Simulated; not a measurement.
ZrSe2:

```
CELL_PARAMETERS angstrom
3.79800 0.00000 0.00000
-1.89900 3.28916 0.00000
0.00000 0.00000 6.19200
ATOMIC_POSITIONS crystal
Zr 0.00000 0.00000 0.00000
Se 0.66667 0.33333 0.75000
Se 0.33333 0.66667 0.25000
```

- Program: an electronic-structure code
- Task: relaxation of cell and atoms
- Functional: RPBE
- Dispersion: D3(BJ)
- Potentials or basis: built-in PAW
- Cutoff: 420 eV (not typed: the program's choice for these potentials)
- k mesh: 8 × 8 × 5
- Occupations: fermi-dirac, width 0.05 eV
- Spin: no spin polarisation

At the start: volume 25.78 Å³/atom.

Task: Where does the relaxation end?

Result: It ends after 8 steps and the volume is 18.20 Å³/atom (-29.4 %); space group P-3m1 (No. 164, to 0.05 Å).

The path:
```
step  energy change (eV)  largest force (eV/Å)  volume (Å³)
   1              0.0000                0.2539        77.35
   2             -0.4152                0.9784        68.60
   3             -0.8218                0.1776        61.20
   4             -0.9863                0.0061        54.75
   5             -0.9873                0.0160        54.72
   6             -0.9874                0.0102        54.56
   7             -0.9874                0.0008        54.61
   8             -0.9859                0.0016        54.61
```

Final structure:
```
CELL_PARAMETERS angstrom
3.33921 0.00000 0.00000
-1.66961 2.89184 0.00000
0.00000 0.00000 5.65511
ATOMIC_POSITIONS crystal
Zr 0.00000 0.00000 0.00000
Se 0.66667 0.33333 0.69491
Se 0.33333 0.66667 0.30509
```

Caveat: the volume moved by over 15 %; the plane-wave basis is chosen anew once the cell has moved, so the energies of steps on either side of that aren't comparable; the volume moved by -29 % from the deposited cell, more than functionals usually miss; the PAW data sets come from PBE, with cores solved anew for the run's functional, which leaves a small shift of forces and pressure.

The RPBE+D3(BJ) cell relaxation behind this (3 atoms in its input) took 23 s of wall time on 2 threads of Arm Neoverse V1, with a peak memory of 0.42 GiB. Command: `dft run input.yaml --threads 2 --pin off --max-ram 5632MiB --backend cpu --events-out ev --progress --plain --runs-dir out`. The host was shared with other jobs. The program was a development build.
